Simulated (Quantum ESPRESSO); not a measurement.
# AgRh (P1) in Quantum ESPRESSO: single point with SOGGA

Aim: the single point of AgRh with SOGGA.

Everything below comes from runs of Quantum ESPRESSO 7.5. Logs are shortened: lines on timing, memory, paths and dates and some standing lists are left out, and cuts for length are marked.

### Step 1. The structure

The typed cell holds 2 atoms: a = 2.754 Å, b = 2.771 Å, c = 4.824 Å, α = 89.71°, β = 90.96°, γ = 119.21°.

The cell comes from a database or a generator and needn't be the stable form of this composition.

### Step 2. Single point, SOGGA

The input, pw.in:

```
&CONTROL
  calculation = 'scf'
  prefix = 'pwscf'
  outdir = './tmp'
  pseudo_dir = './pseudo'
  tprnfor = .true.
  tstress = .true.
  disk_io = 'nowf'
/
&SYSTEM
  ibrav = 0
  nat = 2
  ntyp = 2
  ecutwfc = 79
  ecutrho = 317
  nbnd = 26
  input_dft = 'XC-000I-000I-150L-130L-000I-000I'
  occupations = 'smearing'
  smearing = 'fd'
  degauss = 0.00367493
  nosym = .true.
/
&ELECTRONS
  conv_thr = 4d-10
  electron_maxstep = 120
  mixing_beta = 0.5
/
ATOMIC_SPECIES
Ag   107.8682 Ag.upf
Rh   102.9055 Rh.upf
CELL_PARAMETERS angstrom
   2.7536906900    0.0140394300   -0.0232729800
  -1.3646868400    2.4115571000    0.0071373500
  -0.0402905400   -0.0089939400    4.8237566300
ATOMIC_POSITIONS crystal
Ag     0.9962464000    0.9997989200    0.5000677700
Rh     0.6704202700    0.3335344100    0.9999322300
K_POINTS automatic
11 11 6 0 0 0
```

Potentials or basis: PseudoDojo 0.5 SR PBE stringent.

The run is started by

```
OMP_NUM_THREADS=1 pw.x -in pw.in > pw.out
```

pw.out:

```text
This program is part of the open-source Quantum ESPRESSO suite
     for quantum simulation of materials; please cite
         "P. Giannozzi et al., J. Phys.:Condens. Matter 21 395502 (2009);
         "P. Giannozzi et al., J. Phys.:Condens. Matter 29 465901 (2017);
         "P. Giannozzi et al., J. Chem. Phys. 152 154105 (2020);
     in publications or presentations arising from this work. More details at

     IMPORTANT: XC functional enforced from input :
     Exchange-correlation= XC-000I-000I-150L-130L-000I-000I
                           (   0   0 150 130   0   0   0)
     Any further DFT definition will be discarded
     Please, verify this is what you really want

     G-vector sticks info
     --------------------
     sticks:   dense  smooth     PW     G-vecs:    dense   smooth      PW
     Sum         593     591    195                20643    20563    3707

     Using Slab Decomposition

     bravais-lattice index     =            0
     lattice parameter (alat)  =       5.2040  a.u.
     unit-cell volume          =     216.7773 (a.u.)^3
     number of atoms/cell      =            2
     number of atomic types    =            2
     number of electrons       =        36.00
     number of Kohn-Sham states=           26
     kinetic-energy cutoff     =      79.0000  Ry
     charge density cutoff     =     317.0000  Ry
     scf convergence threshold =      4.0E-10
     mixing beta               =       0.5000
     number of iterations used =            8  plain     mixing
     Exchange-correlation= XC-000I-000I-150L-130L-000I-000I
                           (   0   0 150 130   0   0   0)

     celldm(1)=   5.203975  celldm(2)=   0.000000  celldm(3)=   0.000000
     celldm(4)=   0.000000  celldm(5)=   0.000000  celldm(6)=   0.000000

     crystal axes: (cart. coord. in units of alat)
               a(1) = (   0.999951   0.005098  -0.008451 )
               a(2) = (  -0.495561   0.875712   0.002592 )
               a(3) = (  -0.014631  -0.003266   1.751657 )

     reciprocal axes: (cart. coord. in units 2 pi/alat)
               b(1) = (  0.997251  0.564311  0.009382 )
               b(2) = ( -0.005788  1.138647  0.002075 )
               b(3) = (  0.004820  0.001038  0.570930 )

     PseudoPot. # 1 for Ag read from file:
     Ag.upf
     Pseudo is Norm-conserving + core correction, Zval = 19.0
     Generated using ONCVPSP code by D. R. Hamann
     Using radial grid of 1538 points,  6 beta functions with:
                l(1) =   0
                l(2) =   0
                l(3) =   1
                l(4) =   1
                l(5) =   2
                l(6) =   2

     PseudoPot. # 2 for Rh read from file:
     Rh.upf
     Pseudo is Norm-conserving + core correction, Zval = 17.0
     Generated using ONCVPSP code by D. R. Hamann
     Using radial grid of 1568 points,  6 beta functions with:
                l(1) =   0
                l(2) =   0
                l(3) =   1
                l(4) =   1
                l(5) =   2
                l(6) =   2

     atomic species   valence    mass     pseudopotential
     Ag               19.00   107.86820     Ag( 1.00)
     Rh               17.00   102.90550     Rh( 1.00)

     No symmetry found

   Cartesian axes

     site n.     atom                  positions (alat units)
         1        Ag     tau(   1) = (   0.4934206   0.8789816   0.8701191  )
         2        Rh     tau(   2) = (   0.4904714   0.2922322   1.7467370  )

     number of k points=   364  Fermi-Dirac smearing, width (Ry)=  0.0037

     Number of k-points >= 100: set verbosity='high' to print them.

     Dense  grid:    20643 G-vectors     FFT dimensions: (  30,  30,  54)

     Smooth grid:    20563 G-vectors     FFT dimensions: (  30,  30,  54)

     WARNING: libxc functional with ID  130 depends
      on external parameters: check the user_guide of
      QE if you need to modify them or to check their
      default values.

     Initial potential from superposition of free atoms

     starting charge      35.9989, renormalised to      36.0000
     Starting wfcs are   20 randomized atomic wfcs +    6 random wfcs

     Self-consistent Calculation

     iteration #  1     ecut=    79.00 Ry     beta= 0.50
     Davidson diagonalization with overlap
     ethr =  1.00E-02,  avg # of iterations =  3.9

     Threshold (ethr) on eigenvalues was too large:
     Diagonalizing with lowered threshold

     Davidson diagonalization with overlap
     ethr =  7.47E-04,  avg # of iterations =  1.0

     total energy              =    -543.38008298 Ry
     estimated scf accuracy    <       0.27342548 Ry

     iteration #  2     ecut=    79.00 Ry     beta= 0.50
     Davidson diagonalization with overlap
     ethr =  7.60E-04,  avg # of iterations =  2.1

     total energy              =    -543.43928771 Ry
     estimated scf accuracy    <       0.13090723 Ry

     iteration #  3     ecut=    79.00 Ry     beta= 0.50
     Davidson diagonalization with overlap
     ethr =  3.64E-04,  avg # of iterations =  2.0

     total energy              =    -543.46085311 Ry
     estimated scf accuracy    <       0.06893031 Ry

     iteration #  4     ecut=    79.00 Ry     beta= 0.50
     Davidson diagonalization with overlap
     ethr =  1.91E-04,  avg # of iterations =  1.1

     total energy              =    -543.47233098 Ry
     estimated scf accuracy    <       0.00274905 Ry

     iteration #  5     ecut=    79.00 Ry     beta= 0.50
     Davidson diagonalization with overlap
     ethr =  7.64E-06,  avg # of iterations =  2.1

     total energy              =    -543.47274954 Ry
     estimated scf accuracy    <       0.00011048 Ry

     iteration #  6     ecut=    79.00 Ry     beta= 0.50
     Davidson diagonalization with overlap
     ethr =  3.07E-07,  avg # of iterations =  2.3

     total energy              =    -543.47277432 Ry
     estimated scf accuracy    <       0.00000361 Ry

     iteration #  7     ecut=    79.00 Ry     beta= 0.50
     Davidson diagonalization with overlap
     ethr =  1.00E-08,  avg # of iterations =  2.0

     total energy              =    -543.47277506 Ry
     estimated scf accuracy    <       0.00000040 Ry

     iteration #  8     ecut=    79.00 Ry     beta= 0.50
     Davidson diagonalization with overlap
     ethr =  1.10E-09,  avg # of iterations =  1.0

     total energy              =    -543.47277508 Ry
     estimated scf accuracy    <       0.00000004 Ry

     iteration #  9     ecut=    79.00 Ry     beta= 0.50
     Davidson diagonalization with overlap
     ethr =  1.25E-10,  avg # of iterations =  1.3

     total energy              =    -543.47277508 Ry
     estimated scf accuracy    <          4.3E-09 Ry

     iteration # 10     ecut=    79.00 Ry     beta= 0.50
     Davidson diagonalization with overlap
     ethr =  1.19E-11,  avg # of iterations =  1.9

     End of self-consistent calculation

     Number of k-points >= 100: set verbosity='high' to print the bands.

     the Fermi energy is    18.0759 ev

!    total energy              =    -543.47277508 Ry
     estimated scf accuracy    <          7.8E-11 Ry
     smearing contrib. (-TS)   =      -0.00185650 Ry
     internal energy E=F+TS    =    -543.47091859 Ry

     The total energy is F=E-TS. E is the sum of the following terms:
     one-electron contribution =    -179.41954196 Ry
     hartree contribution      =     111.55192662 Ry
     xc contribution           =     -82.91624966 Ry
     ewald contribution        =    -392.68705359 Ry

     convergence has been achieved in  10 iterations

     Forces acting on atoms (cartesian axes, Ry/au):

     atom    1 type  1   force =     0.00103398   -0.00061207    0.00003035
     atom    2 type  2   force =    -0.00103398    0.00061207   -0.00003035

     Total force =     0.001700     Total SCF correction =     0.000043

     Computing stress (Cartesian axis) and pressure

          total   stress  (Ry/bohr**3)                   (kbar)     P=     -132.52
  -0.00080471  -0.00005694   0.00003398         -118.38       -8.38        5.00
  -0.00005694  -0.00094867   0.00000599           -8.38     -139.55        0.88
   0.00003398   0.00000599  -0.00094927            5.00        0.88     -139.64

=------------------------------------------------------------------------------=
   JOB DONE.
=------------------------------------------------------------------------------=
```

Wall time 3.4 min (1 thread of Intel Xeon Platinum 8488C (Sapphire Rapids), shared host); peak memory 0.41 GiB.

What came out:

* Free energy: -7394.3238 eV
* Pressure: -13.3 GPa
* Largest force: 0.031 eV/Å
* Band gap on the k mesh: none (metal or under the smearing width)

Forces in eV/Å, atoms in the order of the input:
```
Ag   0.027 -0.016  0.001
Rh  -0.027  0.016 -0.001
```

Stress tensor (GPa, compression positive):
```
-11.84  -0.84   0.50
 -0.84 -13.96   0.09
  0.50   0.09 -13.96
```

Caveat: the potentials were made for another functional, which shifts forces and pressure; SOGGA exchange is joined with the correlation of PBE here.

### Step 3. For comparison

An earlier run on the cell as given: functional PBE; potentials or basis SSSP 1.3 efficiency PBE; cutoff 816 eV; density cutoff 3265 eV; k mesh 11 × 11 × 6; occupations fermi-dirac, width 0.05 eV; no spin polarisation.

- Pressure: -2.5 GPa
- Largest force: 0.033 eV/Å
- Band gap on the k mesh: none (metal or under the smearing width)
